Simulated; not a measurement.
A calculation with the program of NbC (Niobocarbide) (native input, structure typed inline):

Contents of input.yaml:

```yaml
crystal:
  lattice:
    - [0.0, 2.23455, 2.23455]
    - [2.23455, 0.0, 2.23455]
    - [2.23455, 2.23455, 0.0]
  atoms:
    - { symbol: Nb, position: [0.0, 0.0, 0.0] }
    - { symbol: C, position: [0.5, 0.5, 0.5] }
hamiltonian:
  xc: blyp
  pseudopotentials: { kind: paw, accuracy: standard }
  dispersion: d3bj
kpoints:
  mp_grid: { grid: [10, 10, 10] }
scf:
  occupations: { method: fermi_dirac, width: 0.01 }
output:
  forces: true
  stress: true
  eigenvalues: true
  write_density: true
  write_potential: true
  elf: true
  volumetric_format: npy
```

Potentials or basis: SSSP efficiency PAW.

Launch:

```bash
$ dft run input.yaml --threads 2 --pin off --max-ram 5120MiB --backend cpu --events-out ev --progress --plain --runs-dir out
```

Question: Write the same calculation in another form: ASE script, structure from a CIF.

Answer: As run:

run.py

```python
import json

import ase.io
import numpy as np
import spglib

import dft as az

atoms = ase.io.read("NbC.cif")
cell, frac, numbers = spglib.find_primitive((atoms.cell[:], atoms.get_scaled_positions(), atoms.numbers), symprec=1e-5)
atoms = ase.Atoms(numbers, cell=cell, scaled_positions=frac, pbc=True)

calculation = (
    az.Crystal.from_ase(atoms)
    .calculation()
    .kpoints(10, 10, 10)
    .functional("blyp", dispersion="d3bj")
    .pseudopotentials(kind="paw", accuracy="standard")
    .occupations(method="fermi_dirac", width=0.01)
    .density()
    .potential()
    .output_files(volumetric_format="npy")
    .electron_localization_function()
    .forces()
    .stress()
    .band_table(publish=True)
)
outcome = calculation.run(threads=2, events_out="events.jsonl")

report = outcome.report
for line in open("events.jsonl"):
    event = json.loads(line)
    if event["event"] == "scf_iter":
        d = event["data"]
        print(f"SCF {d['iter']:3d}  HF = {d['harris_foulkes_ev']:.6f} eV  dr2 = {d['dr2_ev']:.2e} eV")
    elif event["event"] in ("relax_step", "md_step"):
        d = event["data"]
        print(f"{event['event']} {d['step']:3d}  E = {d['lagrangian_ev']:.6f} eV")
np.set_printoptions(precision=5, suppress=True, linewidth=110)
print("converged:", report["converged"], "after", report["n_iterations"], "iterations")
print(f"free energy {report['free_energy_ev']:.6f} eV, Fermi level {report['fermi_energy_ev']:.4f} eV")
for key in ("band_edges_ev", "magnetization_mub", "site_moments_mub", "site_moments_nc_mub", "forces_ev_ang",
                "stress_gpa", "kpoints_frac", "eigenvalues_ev"):
    if report.get(key) is not None:
        print(key, np.array(report[key]), sep="\n")
```

Contents of NbC.cif:

```cif
data_NbC
_cell_length_a 4.46910000
_cell_length_b 4.46910000
_cell_length_c 4.46910000
_cell_angle_alpha 90.00000000
_cell_angle_beta 90.00000000
_cell_angle_gamma 90.00000000
_space_group_name_H-M_alt 'Fm-3m'
_space_group_name_Hall '-F 4 2 3'
_space_group_IT_number 225
loop_
_space_group_symop_operation_xyz
'x,y,z'
'-x,-y,-z'
'-y,x,z'
'y,-x,-z'
'-x,-y,z'
'x,y,-z'
'y,-x,z'
'-y,x,-z'
'x,-y,-z'
'-x,y,z'
'-y,-x,-z'
'y,x,z'
'-x,y,-z'
'x,-y,z'
'y,x,-z'
'-y,-x,z'
'z,x,y'
'-z,-x,-y'
'z,-y,x'
'-z,y,-x'
'z,-x,-y'
'-z,x,y'
'z,y,-x'
'-z,-y,x'
'-z,x,-y'
'z,-x,y'
'-z,-y,-x'
'z,y,x'
'-z,-x,y'
'z,x,-y'
'-z,y,x'
'z,-y,-x'
'y,z,x'
'-y,-z,-x'
'x,z,-y'
'-x,-z,y'
'-y,z,-x'
'y,-z,x'
'-x,z,y'
'x,-z,-y'
'-y,-z,x'
'y,z,-x'
'-x,-z,-y'
'x,z,y'
'y,-z,-x'
'-y,z,x'
'x,-z,y'
'-x,z,-y'
'x,y+1/2,z+1/2'
'-x,-y+1/2,-z+1/2'
'-y,x+1/2,z+1/2'
'y,-x+1/2,-z+1/2'
'-x,-y+1/2,z+1/2'
'x,y+1/2,-z+1/2'
'y,-x+1/2,z+1/2'
'-y,x+1/2,-z+1/2'
'x,-y+1/2,-z+1/2'
'-x,y+1/2,z+1/2'
'-y,-x+1/2,-z+1/2'
'y,x+1/2,z+1/2'
'-x,y+1/2,-z+1/2'
[... 41 lines left out ...]
'y+1/2,-x,z+1/2'
'-y+1/2,x,-z+1/2'
'x+1/2,-y,-z+1/2'
'-x+1/2,y,z+1/2'
'-y+1/2,-x,-z+1/2'
'y+1/2,x,z+1/2'
'-x+1/2,y,-z+1/2'
'x+1/2,-y,z+1/2'
'y+1/2,x,-z+1/2'
'-y+1/2,-x,z+1/2'
'z+1/2,x,y+1/2'
'-z+1/2,-x,-y+1/2'
'z+1/2,-y,x+1/2'
'-z+1/2,y,-x+1/2'
'z+1/2,-x,-y+1/2'
'-z+1/2,x,y+1/2'
'z+1/2,y,-x+1/2'
'-z+1/2,-y,x+1/2'
'-z+1/2,x,-y+1/2'
'z+1/2,-x,y+1/2'
'-z+1/2,-y,-x+1/2'
'z+1/2,y,x+1/2'
'-z+1/2,-x,y+1/2'
'z+1/2,x,-y+1/2'
'-z+1/2,y,x+1/2'
'z+1/2,-y,-x+1/2'
'y+1/2,z,x+1/2'
'-y+1/2,-z,-x+1/2'
'x+1/2,z,-y+1/2'
'-x+1/2,-z,y+1/2'
'-y+1/2,z,-x+1/2'
'y+1/2,-z,x+1/2'
'-x+1/2,z,y+1/2'
'x+1/2,-z,-y+1/2'
'-y+1/2,-z,x+1/2'
'y+1/2,z,-x+1/2'
'-x+1/2,-z,-y+1/2'
'x+1/2,z,y+1/2'
'y+1/2,-z,-x+1/2'
'-y+1/2,z,x+1/2'
'x+1/2,-z,y+1/2'
'-x+1/2,z,-y+1/2'
'x+1/2,y+1/2,z'
'-x+1/2,-y+1/2,-z'
'-y+1/2,x+1/2,z'
'y+1/2,-x+1/2,-z'
'-x+1/2,-y+1/2,z'
'x+1/2,y+1/2,-z'
'y+1/2,-x+1/2,z'
'-y+1/2,x+1/2,-z'
'x+1/2,-y+1/2,-z'
'-x+1/2,y+1/2,z'
'-y+1/2,-x+1/2,-z'
'y+1/2,x+1/2,z'
'-x+1/2,y+1/2,-z'
'x+1/2,-y+1/2,z'
'y+1/2,x+1/2,-z'
'-y+1/2,-x+1/2,z'
'z+1/2,x+1/2,y'
'-z+1/2,-x+1/2,-y'
'z+1/2,-y+1/2,x'
'-z+1/2,y+1/2,-x'
'z+1/2,-x+1/2,-y'
'-z+1/2,x+1/2,y'
'z+1/2,y+1/2,-x'
'-z+1/2,-y+1/2,x'
'-z+1/2,x+1/2,-y'
'z+1/2,-x+1/2,y'
'-z+1/2,-y+1/2,-x'
'z+1/2,y+1/2,x'
'-z+1/2,-x+1/2,y'
'z+1/2,x+1/2,-y'
'-z+1/2,y+1/2,x'
'z+1/2,-y+1/2,-x'
'y+1/2,z+1/2,x'
'-y+1/2,-z+1/2,-x'
'x+1/2,z+1/2,-y'
'-x+1/2,-z+1/2,y'
'-y+1/2,z+1/2,-x'
'y+1/2,-z+1/2,x'
'-x+1/2,z+1/2,y'
'x+1/2,-z+1/2,-y'
'-y+1/2,-z+1/2,x'
'y+1/2,z+1/2,-x'
'-x+1/2,-z+1/2,-y'
'x+1/2,z+1/2,y'
'y+1/2,-z+1/2,-x'
'-y+1/2,z+1/2,x'
'x+1/2,-z+1/2,y'
'-x+1/2,z+1/2,-y'
loop_
_atom_site_label
_atom_site_type_symbol
_atom_site_symmetry_multiplicity
_atom_site_Wyckoff_symbol
_atom_site_fract_x
_atom_site_fract_y
_atom_site_fract_z
_atom_site_occupancy
Nb1 Nb 4 a 0.0000000000 0.0000000000 0.0000000000 1
C1 C 4 b 0.5000000000 0.0000000000 0.0000000000 1
```

Potentials or basis: SSSP efficiency PAW.

The run is started by

```bash
$ python run.py
```

Both were run:

|  | native input, structure typed inline | ASE script, structure from a CIF |
| --- | --- | --- |
| Pressure | -2.4 GPa | -2.4 GPa |
| Band gap on the k mesh | none (metal or under the smearing width) | none (metal or under the smearing width) |

Keys that steer only the numerical path or the files written may differ.

Caveat: the potentials were made for another functional, which shifts forces and pressure; the pressure holds a Pulay correction of +0.6 GPa for the finite cutoff; pairwise dispersion overbinds metals, which lowers pressure and volume.

Of two timed runs behind this (inputs of 2 atoms), the shorter needed 1.2 s of wall time and the longer 1.9 s, on 2 threads of Arm Neoverse V2. The hosts were shared, and the program was a development build.
